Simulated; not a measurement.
# Cu3SbS4: the cost of one run

Computed with an electronic-structure code (reference: DFT r2SCAN, plane waves, PAW, scalar-relativistic, collinear spin, unless a step's input says otherwise).

## 1. The structure to begin with

It takes space group I-42m (No. 121, tetragonal). Conventional cell: a = 5.400 Å, b = 5.400 Å, c = 10.781 Å, α = 90.00°, β = 90.00°, γ = 90.00°. S (site symmetry m) is surrounded by 3 Cu at 2.31 to 2.34 Å and 1 Sb at 2.39 Å. Sb (site symmetry -42m) is surrounded by 4 S at 2.39 Å. Cu (site symmetry -4) has 4 S at 2.31 Å as nearest neighbours. Cu (site symmetry -42m) is surrounded by 4 S at 2.34 Å.

Structure file:

```
CELL_PARAMETERS angstrom
-2.69992 2.69992 5.39038
2.69992 -2.69992 5.39038
2.69992 2.69992 -5.39038
ATOMIC_POSITIONS crystal
S 0.61685 0.61685 0.49154
S 0.38315 0.87469 0.00000
S 0.12531 0.12531 0.50846
S 0.87469 0.38315 0.00000
Sb 0.00000 0.00000 0.00000
Cu 0.25000 0.75000 0.50000
Cu 0.75000 0.25000 0.50000
Cu 0.50000 0.50000 0.00000
```

## 2. Reference

The input, input.yaml:

```yaml
crystal:
  lattice:
    - [-2.69992217, 2.69992217, 5.39037901]
    - [2.69992217, -2.69992217, 5.39037901]
    - [2.69992217, 2.69992217, -5.39037901]
  atoms:
    - { symbol: S, position: [0.61685, 0.61685, 0.49154] }
    - { symbol: S, position: [0.38315, 0.87469, 0.0] }
    - { symbol: S, position: [0.12531, 0.12531, 0.50846] }
    - { symbol: S, position: [0.87469, 0.38315, 0.0] }
    - { symbol: Sb, position: [0.0, 0.0, 0.0] }
    - { symbol: Cu, position: [0.25, 0.75, 0.5] }
    - { symbol: Cu, position: [0.75, 0.25, 0.5] }
    - { symbol: Cu, position: [0.5, 0.5, 0.0] }
kpoints:
  mp_grid: { grid: [5, 5, 5], shift: [0, 0, 0] }
magnetization:
  spin_polarized: true
scf:
  occupations: { method: tetrahedron }
hamiltonian:
  pseudopotentials: { kind: paw }
  xc: r2scan
basis:
  ecutwfc: 500
output:
  forces: true
  stress: true
  eigenvalues: true
```

The run is started by

```sh
> dft run input.yaml --threads 1 --pin off --max-ram 2560MiB --backend cpu --events-out ev --progress --plain --runs-dir out
```

What time and memory should one allow on 1 thread of Arm Neoverse V2, shared host?

About 56 s, with a peak of 1.1 GiB.
